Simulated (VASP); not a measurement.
Crystal: BiBrO.

```
Bi Br O
1.0
     3.91600    0.00000    0.00000
     0.00000    3.91600    0.00000
     0.00000    0.00000    8.07700
Bi Br O
2 2 2
Direct
  0.00000 0.50000 0.15400
  0.50000 0.00000 0.84600
  0.00000 0.50000 0.65300
  0.50000 0.00000 0.34700
  0.00000 0.00000 0.00000
  0.50000 0.50000 0.00000
```

```yaml
Program: VASP 6.6.1
Task: relaxation of cell and atoms
Functional: LDA
Potentials_or_basis: VASP PAW LDA potentials, release 64 (Bi_d, Br, O)
Cutoff: 600 eV
k_mesh: 8 × 8 × 4
Occupations: gaussian, width 0.03 eV
Spin: no spin polarisation
```

At the start: pressure -2.4 GPa; volume 20.64 Å³/atom.

Question: How do energy, volume and symmetry change on relaxing?

Answer: Over 25 steps the energy falls by 5.6 meV/atom and the volume is 19.78 Å³/atom (-4.2 %); space group P4/nmm (No. 129, to 0.05 Å).

Step by step:
```tsv
step	energy change (eV)	largest force (eV/Å)	pressure (GPa)	volume (Å³)
1	0.0000	0.1841	-2.36	123.86
2	-0.0103	0.5107	2.04	118.49
3	-0.0246	0.2909	0.03	120.76
4	-0.0296	0.0746	-0.03	120.36
5	-0.0300	0.0123	-0.08	120.22
6	-0.0306	0.0262	0.05	120.00
7	-0.0313	0.0531	0.21	119.57
8	-0.0317	0.0495	0.04	119.68
9	-0.0318	0.0465	-0.13	119.77
10	-0.0321	0.0431	-0.13	119.68
11	-0.0325	0.0314	-0.11	119.40
12	-0.0322	0.0927	-0.06	118.85
13	-0.0326	0.0502	-0.09	119.22
14	-0.0330	0.0375	-0.05	118.96
15	-0.0331	0.0157	0.22	118.20
16	-0.0333	0.0179	0.18	118.47
17	-0.0332	0.0241	0.14	118.62
18	-0.0333	0.0327	-0.10	118.76
19	-0.0333	0.0125	-0.05	118.70
20	-0.0334	0.0108	-0.01	118.65
21	-0.0334	0.0129	-0.01	118.62
22	-0.0334	0.0142	0.00	118.60
23	-0.0334	0.0114	0.02	118.61
24	-0.0334	0.0115	0.02	118.61
25	-0.0334	0.0051	0.00	118.67
```

Final structure:
```cif
data_structure
_symmetry_space_group_name_H-M 'P 1'
_symmetry_Int_Tables_number 1
_cell_length_a 3.8882
_cell_length_b 3.8882
_cell_length_c 7.8492
_cell_angle_alpha 90.000
_cell_angle_beta 90.000
_cell_angle_gamma 90.000
_cell_volume 118.67
loop_
_atom_site_label
_atom_site_type_symbol
_atom_site_fract_x
_atom_site_fract_y
_atom_site_fract_z
_atom_site_occupancy
Bi1 Bi 0.00000 0.50000 0.15864 1
Bi2 Bi 0.50000 0.00000 0.84136 1
Br1 Br 0.00000 0.50000 0.65051 1
Br2 Br 0.50000 0.00000 0.34949 1
O1 O 0.00000 0.00000 0.00000 1
O2 O 0.50000 0.50000 0.00000 1
```

Timing: the LDA cell relaxation behind this (6 atoms in its input) took 13 min on 2 MPI ranks of Intel Xeon Platinum 8488C (Sapphire Rapids). Launch command: `mpirun -np 2 vasp_std > vasp.out`. The host was shared with other jobs.
